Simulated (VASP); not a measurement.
# FeSi2 (Linzhiite) (P4/mmm) in VASP: a series of runs

Runs on FeSi2 (Linzhiite). Level: r2SCAN. Tasks: single point.

Everything below comes from runs of VASP 6.6.1. Logs are shortened: lines on timing, memory, paths and dates and some standing lists are left out, and cuts for length are marked.

**1. Starting point**

It takes space group P4/mmm (No. 123, tetragonal). The conventional cell has a = 2.684 Å, b = 2.684 Å, c = 5.128 Å, α = 90.00°, β = 90.00°, γ = 90.00°. Fe (site symmetry 4/mmm) has 8 Si at 2.35 Å and 4 Fe at 2.68 Å as nearest neighbours. Si (site symmetry 4mm) is surrounded by 4 Fe at 2.35 Å and 5 Si at 2.36 to 2.68 Å.

**2. Single point, r2SCAN, collinear spin, ferromagnetic start**

INCAR

```
  PREC = Accurate
  ENCUT = 550
  EDIFF = 1E-6
  ISMEAR = 0
  SIGMA = 0.05
  LREAL = False
  LASPH = True
  NELM = 100
  ALGO = Normal
  ISIF = 2
  LWAVE = False
  LCHARG = False
  ISPIN = 2
  MAGMOM = 3 0 0
  LORBIT = 11
  LMAXMIX = 4
  METAGGA = R2SCAN
  LMIXTAU = True
  NBANDS = 19
  ADDGRID = False
```

KPOINTS

```
regular mesh
0
Gamma
  4 4 2
```

POSCAR

```
FeSi2
1.0
    2.6840000000      0.0000000000      0.0000000000
    0.0000000000      2.6840000000      0.0000000000
    0.0000000000      0.0000000000      5.1280000000
Fe Si
1 2
Direct
    0.0000000000      0.0000000000      0.0000000000
    0.5000000000      0.5000000000      0.7300000000
    0.5000000000      0.5000000000      0.2700000000
```

Potentials or basis: VASP PAW PBE potentials, release 64 (Fe, Si).

On the command line:

```bash
$ cat potpaw_PBE.64/Fe/POTCAR potpaw_PBE.64/Si/POTCAR > POTCAR
$ mpirun -np 1 vasp_std > vasp.out
```

OUTCAR:

```text
PREC = Accurate
   ENCUT = 550
   EDIFF = 1E-6
   ISMEAR = 0
   LREAL = False
   LASPH = True
   NELM = 100
   ISIF = 2
   ISPIN = 2
   LORBIT = 11
   METAGGA = R2SCAN

 Found     12 irreducible k-points:

 Following reciprocal coordinates:
            Coordinates               Weight
  0.000000  0.000000  0.000000      1.000000
  0.250000  0.000000  0.000000      4.000000
  0.500000  0.000000  0.000000      2.000000
  0.250000  0.250000  0.000000      4.000000
  0.500000  0.250000  0.000000      4.000000
  0.500000  0.500000  0.000000      1.000000
   k-points           NKPTS =     12   k-points in BZ     NKDIM =     12   number of bands    NBANDS=     19
   number of dos      NEDOS =    301   number of ions     NIONS =      3
   total plane-waves  NPLWV =  23040
   dimension x,y,z NGX =    24 NGY =   24 NGZ =   40
   dimension x,y,z NGXF=    48 NGYF=   48 NGZF=   80
   ions per type =               1   2
   NGX,Y,Z   is equivalent  to a cutoff of  14.87, 14.87, 12.97 a.u.
   NGXF,Y,Z  is equivalent  to a cutoff of  29.73, 29.73, 25.94 a.u.
 SYSTEM =  unknown system
   PREC   = accura    normal or accurate (medium, high low for compatibility)
   ISTART =      0    job   : 0-new  1-cont  2-samecut
   ICHARG =      2    charge: 1-file 2-atom 10-const
   ISPIN  =      2    spin polarized calculation?
   LNONCOLLINEAR =      F non collinear calculations
   LSORBIT =      F    spin-orbit coupling
   LASPH  =      T    aspherical Exc in radial PAW
   ENCUT  =  550.0 eV  40.42 Ry    6.36 a.u.   5.13  5.13  9.81*2*pi/ulx,y,z
   NELM   =    100;   NELMIN=  2; NELMDL= -5     # of ELM steps
   EDIFF  = 0.1E-05   stopping-criterion for ELM
[... 8 lines left out ...]
   TEBEG  =    0.0;   TEEND  =   0.0 temperature during run
   PSTRESS=    0.0 pullay stress
   NELECT =      16.0000    total number of electrons
   NUPDOWN=      -1.0000    fix difference up-down
   EMIN   =  10.00;   EMAX   =-10.00  energy-range for DOS
   EFERMI =   0.00;   METHOD = LEGACY
   ISMEAR =     0;   SIGMA  =   0.05  broadening in eV -4-tet -1-fermi 0-gaus
   EFERMI_NEDOS =   21; number of points for ismear=-14 and -15
   IALGO  =     38    algorithm
   IMIX   =      4    mixing-type and parameters
     AMIX     =   0.40;   BMIX     =  1.00
     AMIX_MAG =   1.60;   BMIX_MAG =  1.00
  volume/ion in A,a.u.               =      12.31        83.10
  Fermi-wavevector in a.u.,A,eV,Ry     =   1.238636  2.340683 20.874330  1.534220
  Thomas-Fermi vector in A             =   2.373153
   LORBIT       =     11    0 simple, 1 ext, 2 COOP (PROOUT), +10 PAW based schemes
   METAGGA = R2SCAN    functional components
   LHFCALC =     F    Hartree Fock is set to
   AEXX    =    0.0000 exact exchange contribution
   IVDW    =     0    specifies the selected vdW correction
   LEPSILON=     F    determine dielectric tensor
   LRPA    =     F    only Hartree local field effects (RPA)
 spin polarized calculation
 Gauss-broadening in eV      SIGMA  =   0.05
  energy-cutoff  :      550.00
  volume of cell :       36.94
 maximum number of plane-waves:      1096
 NGX is ok and might be reduce to    24
   NGX = 11   NGY = 11   NGZ = 19

 number of electron      15.9999998 magnetization       0.3750278

 Free energy of the ion-electron system (eV)
  ---------------------------------------------------
  ext. energy  EPLUGINS =         0.00000000
  ---------------------------------------------------
  free energy    TOTEN  =       -32.38373602 eV

  energy without entropy =      -32.38293597  energy(sigma->0) =      -32.38333600

 E-fermi :   9.9786     XC(G=0): -12.7834

 val. band max:        9.9173950002   @ k =   0.5000   0.2500   0.0000
 cond. band min:      10.0396241737   @ k =   0.2500   0.2500   0.0000
 fundamental gap:      0.1222291735
 Fermi energy:         9.9786213910

 spin component 1

 k-point     1 :       0.0000    0.0000    0.0000
  band No.  band energies     occupation
      1      -4.6919      1.00000
      2       0.3149      1.00000
      3       1.6006      1.00000
      4       6.0829      1.00000
      5       8.0468      1.00000
      6       8.2075      1.00000
      7       8.2075      1.00000
      8       9.0660      1.00000
      9      14.8908      0.00000
     10      14.8908      0.00000
     11      16.9300      0.00000
     12      17.4945      0.00000
     13      18.2219      0.00000
     14      18.5589      0.00000
     15      20.2020      0.00000
     16      20.2020      0.00000
     17      22.0105      0.00000
     18      22.0105      0.00000
     19      25.3107      0.00000

 k-point     2 :       0.2500    0.0000    0.0000
  band No.  band energies     occupation
      1      -3.3732      1.00000
      2       1.2151      1.00000
      3       2.8292      1.00000
      4       5.4154      1.00000
      5       7.2484      1.00000
      6       7.6798      1.00000
      7       8.2529      1.00000
      8       8.4076      1.00000
      9      10.2186      0.00000
     10      13.8933      0.00000
     11      15.8387      0.00000
     12      16.4813      0.00000
     13      18.1875      0.00000
     14      18.4011      0.00000
     15      20.6431      0.00000
     16      23.0025      0.00000
     17      23.4927      0.00000
     18      23.5389      0.00000
     19      26.9663      0.00000

 k-point     3 :       0.5000    0.0000    0.0000
  band No.  band energies     occupation
      1      -0.4338      1.00000
      2       1.5548      1.00000
      3       2.6724      1.00000
      4       5.2412      1.00000
      5       5.8529      1.00000
      6       6.5650      1.00000
      7       7.6157      1.00000
      8       8.6178      1.00000
      9       9.8699      0.99895
     10      11.4095      0.00000
     11      12.3922      0.00000
     12      18.2802      0.00000
     13      19.1509      0.00000
     14      21.0521      0.00000
     15      21.3171      0.00000
     16      22.1311      0.00000
     17      23.9654      0.00000
     18      25.9982      0.00000
     19      26.0724      0.00000

 k-point     4 :       0.2500    0.2500    0.0000
  band No.  band energies     occupation
      1      -2.1220      1.00000
      2       2.1147      1.00000
      3       3.7451      1.00000
      4       5.9946      1.00000
      5       6.4759      1.00000
      6       6.8101      1.00000
      7       8.0929      1.00000
      8       8.9746      1.00000
      9      10.0396      0.04223
     10      12.0509      0.00000
     11      14.4952      0.00000
     12      15.1458      0.00000
     13      16.8149      0.00000
     14      17.3728      0.00000
     15      19.5465      0.00000
     16      19.7545      0.00000
     17      22.7156      0.00000
     18      23.6780      0.00000
     19      27.4335      0.00000

 k-point     5 :       0.5000    0.2500    0.0000
  band No.  band energies     occupation
      1       0.4896      1.00000
      2       2.8444      1.00000
      3       3.6104      1.00000
      4       5.0031      1.00000
      5       5.3912      1.00000
      6       7.5395      1.00000
      7       7.9915      1.00000
      8       9.7754      1.00000
      9       9.9174      0.95834
     10      11.4539      0.00000
     11      12.7113      0.00000
     12      13.0955      0.00000
     13      15.9070      0.00000
     14      16.1131      0.00000
     15      19.0195      0.00000
     16      19.4707      0.00000
     17      22.2480      0.00000
     18      23.5836      0.00000
     19      25.5458      0.00000

 k-point     6 :       0.5000    0.5000    0.0000
  band No.  band energies     occupation
      1       1.8321      1.00000
      2       5.0032      1.00000
      3       5.0032      1.00000
      4       5.2763      1.00000
      5       5.2763      1.00000
      6       6.5409      1.00000
      7       7.4730      1.00000
      8       9.8456      0.99992
      9      10.9043      0.00000
     10      12.6522      0.00000
     11      13.2006      0.00000
     12      13.2006      0.00000
     13      13.4748      0.00000
     14      13.4748      0.00000
     15      13.6110      0.00000
     16      14.2457      0.00000
     17      21.6249      0.00000
     18      23.1555      0.00000
     19      26.8281      0.00000

 [... further k-points ...]

 spin component 2

 k-point     1 :       0.0000    0.0000    0.0000
  band No.  band energies     occupation
      1      -4.7348      1.00000
      2       0.2825      1.00000
      3       1.5982      1.00000
      4       6.8279      1.00000
      5       8.5719      1.00000
      6       8.6119      1.00000
      7       8.6119      1.00000
      8       9.3078      1.00000
      9      14.8598      0.00000
     10      14.8598      0.00000
     11      16.8971      0.00000
     12      17.6492      0.00000
     13      18.3788      0.00000
     14      18.4964      0.00000
     15      20.2455      0.00000
     16      20.2455      0.00000
     17      21.9825      0.00000
     18      21.9825      0.00000
     19      25.2993      0.00000

 k-point     2 :       0.2500    0.0000    0.0000
  band No.  band energies     occupation
      1      -3.4148      1.00000
      2       1.1986      1.00000
      3       2.8280      1.00000
      4       5.7325      1.00000
      5       7.4938      1.00000
      6       8.2259      1.00000
      7       8.4537      1.00000
      8       8.8298      1.00000
      9      10.7687      0.00000
     10      14.0431      0.00000
     11      15.9250      0.00000
     12      16.4759      0.00000
     13      18.2796      0.00000
     14      18.3959      0.00000
     15      20.6517      0.00000
     16      23.0278      0.00000
     17      23.4811      0.00000
     18      23.5194      0.00000
     19      26.9722      0.00000

 k-point     3 :       0.5000    0.0000    0.0000
  band No.  band energies     occupation
      1      -0.4897      1.00000
      2       1.5882      1.00000
      3       2.7258      1.00000
      4       5.1946      1.00000
      5       5.8465      1.00000
      6       7.0846      1.00000
      7       7.7943      1.00000
      8       9.0602      1.00000
      9      10.6378      0.00000
     10      11.7313      0.00000
     11      12.8293      0.00000
     12      18.2367      0.00000
     13      19.1457      0.00000
     14      21.0619      0.00000
     15      21.2617      0.00000
     16      22.1561      0.00000
     17      23.9540      0.00000
     18      25.9699      0.00000
     19      26.0592      0.00000

 k-point     4 :       0.2500    0.2500    0.0000
  band No.  band energies     occupation
      1      -2.1639      1.00000
      2       2.1167      1.00000
      3       3.7531      1.00000
      4       6.3066      1.00000
      5       6.7262      1.00000
      6       6.8951      1.00000
      7       8.5635      1.00000
      8       9.3282      1.00000
      9      10.6083      0.00000
     10      12.3011      0.00000
     11      14.6639      0.00000
     12      15.1771      0.00000
     13      16.9576      0.00000
     14      17.4135      0.00000
     15      19.5389      0.00000
     16      19.7628      0.00000
     17      22.7549      0.00000
     18      23.7125      0.00000
     19      27.4120      0.00000

 k-point     5 :       0.5000    0.2500    0.0000
  band No.  band energies     occupation
      1       0.4370      1.00000
      2       2.8691      1.00000
      3       3.6943      1.00000
      4       5.0296      1.00000
      5       5.5017      1.00000
      6       8.0006      1.00000
      7       8.1166      1.00000
      8      10.2077      0.00000
      9      10.5899      0.00000
     10      11.7180      0.00000
     11      13.0303      0.00000
     12      13.1656      0.00000
     13      16.0357      0.00000
     14      16.0882      0.00000
     15      19.0403      0.00000
     16      19.5705      0.00000
     17      22.2538      0.00000
     18      23.5423      0.00000
     19      25.5511      0.00000

 k-point     6 :       0.5000    0.5000    0.0000
  band No.  band energies     occupation
      1       1.8114      1.00000
      2       5.1722      1.00000
      3       5.1722      1.00000
      4       5.2316      1.00000
      5       5.2316      1.00000
      6       6.5439      1.00000
      7       7.9050      1.00000
      8      10.8359      0.00000
      9      11.0079      0.00000
     10      13.0308      0.00000
     11      13.1815      0.00000
     12      13.1815      0.00000
     13      13.6917      0.00000
     14      13.7131      0.00000
     15      13.7131      0.00000
     16      14.4031      0.00000
     17      21.7225      0.00000
     18      23.1133      0.00000
     19      26.7885      0.00000

 [... further k-points ...]

------------------------ aborting loop because EDIFF is reached ----------------------------------------

  FORCE on cell =-STRESS in cart. coord.  units (eV):
  Direction    XX          YY          ZZ          XY          YZ          ZX
  --------------------------------------------------------------------------------------
  -------------------------------------------------------------------------------------
  Total        0.4501017      0.4501017     -0.7009342      0.0000000      0.0000000      0.0000000
  in kB       19.5212750     19.5212750    -30.4000827      0.0000000      0.0000000      0.0000000
  external PRESSURE =       2.8808224 kB  Pullay stress =       0.0000000 kB

 VOLUME and BASIS-vectors are now :
 -----------------------------------------------------------------------------
  energy-cutoff  :      550.00
  volume of cell :       36.94
      direct lattice vectors                 reciprocal lattice vectors
     2.684000000  0.000000000  0.000000000     0.372578241  0.000000000  0.000000000
     0.000000000  2.684000000  0.000000000     0.000000000  0.372578241  0.000000000
     0.000000000  0.000000000  5.128000000     0.000000000  0.000000000  0.195007800

 POSITION                                       TOTAL-FORCE (eV/Angst)
 -----------------------------------------------------------------------------------
      0.00000      0.00000      0.00000        -0.000000     -0.000000      0.000000
      1.34200      1.34200      3.74344         0.000000      0.000000     -0.027015
      1.34200      1.34200      1.38456         0.000000      0.000000      0.027015
 -----------------------------------------------------------------------------------
    total drift:                               -0.000000     -0.000000      0.000000

  FREE ENERGIE OF THE ION-ELECTRON SYSTEM (eV)
  ---------------------------------------------------
  free  energy   TOTEN  =       -32.3837360248 eV

  energy  without entropy=      -32.3829359658  energy(sigma->0) =      -32.38333600

 total charge

# of ion       s       p       d       tot
------------------------------------------
    1        0.467   0.740   6.682   7.889
    2        0.718   0.918   0.000   1.636
    3        0.718   0.918   0.000   1.636
--------------------------------------------------
tot          1.903   2.576   6.682  11.160

 magnetization (x)

# of ion       s       p       d       tot
------------------------------------------
    1       -0.002   0.002   0.427   0.428
    2       -0.004  -0.010   0.000  -0.014
    3       -0.004  -0.010   0.000  -0.014
--------------------------------------------------
tot         -0.010  -0.017   0.427   0.400
```

Wall time 31 s (1 thread of Intel Xeon 6975P-C (Granite Rapids), shared host); peak memory 0.19 GiB.

The run converged, but some of its settings lie outside the range that counts as converged, so its numbers aren't taken as properties of the crystal.

What came out:

* Free energy: -32.3837 eV
* Pressure: 0.3 GPa
* Largest force: 0.027 eV/Å
* Band gap on the k mesh: none (metal or under the smearing width)
* Net moment: 0.38 μB per cell
* Site moments: Fe +0.43; Si -0.01 μB
* Valence electrons inside the program's atomic spheres: Fe 7.89; Si 1.64

Caveat: the k mesh is coarse (spacing up to 0.61 Å⁻¹), so the values aren't converged; the PAW data sets were made with another functional, which shifts forces and pressure a little.

**3. Single point, r2SCAN, collinear spin, ferromagnetic start**

INCAR is that of step 2.

KPOINTS is that of step 2.

POSCAR

```
FeSi2
1.0
    2.6840000000      0.0000000000      0.0000000000
    0.0000000000      2.6840000000      0.0000000000
    0.0000000000      0.0000000000      5.1280000000
Fe Si
1 2
Direct
    0.0068590000      0.0204640000     -0.0048590000
    0.4922930000      0.4837960000      0.7126410000
    0.5107380000      0.4855670000      0.2782310000
```

Potentials or basis: VASP PAW PBE potentials, release 64 (Fe, Si).

On the command line:

```bash
$ cat potpaw_PBE.64/Fe/POTCAR potpaw_PBE.64/Si/POTCAR > POTCAR
$ mpirun -np 1 vasp_std > vasp.out
```

Wall time 46 s (1 thread of Intel Xeon 6975P-C (Granite Rapids), shared host); peak memory 0.19 GiB.

The run converged, but some of its settings lie outside the range that counts as converged, so its numbers aren't taken as properties of the crystal.

What came out:

```yaml
Free_energy: -32.2304 eV
Pressure: -0.8 GPa
Largest_force: 1.740 eV/Å
Band_gap_on_the_k_mesh: none (metal or under the smearing width)
Net_moment: 0.37 μB per cell
Site_moments: Fe +0.34; Si +0.00 μB
Valence_electrons_inside_the_program's_atomic_spheres: Fe 7.76; Si 1.65
```

Caveat: the k mesh is coarse (spacing up to 0.61 Å⁻¹), so the values aren't converged; the PAW data sets were made with another functional, which shifts forces and pressure a little.

**4. The reference run**

An earlier run on the cell as given: functional PBEsol; potentials or basis VASP PAW PBE potentials, release 64 (Fe, Si); cutoff 520 eV; k mesh 10 × 10 × 5; occupations fermi-dirac, width 0.05 eV; collinear spin, ferromagnetic start; starting moments [3.0, 0.0, 0.0] μB.

- Pressure: -1.2 GPa
- Largest force: 0.272 eV/Å
- Band gap on the k mesh: none (metal or under the smearing width)
- Net moment: 0.00 μB per cell
- Valence electrons inside the program's atomic spheres: Fe 7.88; Si 1.63
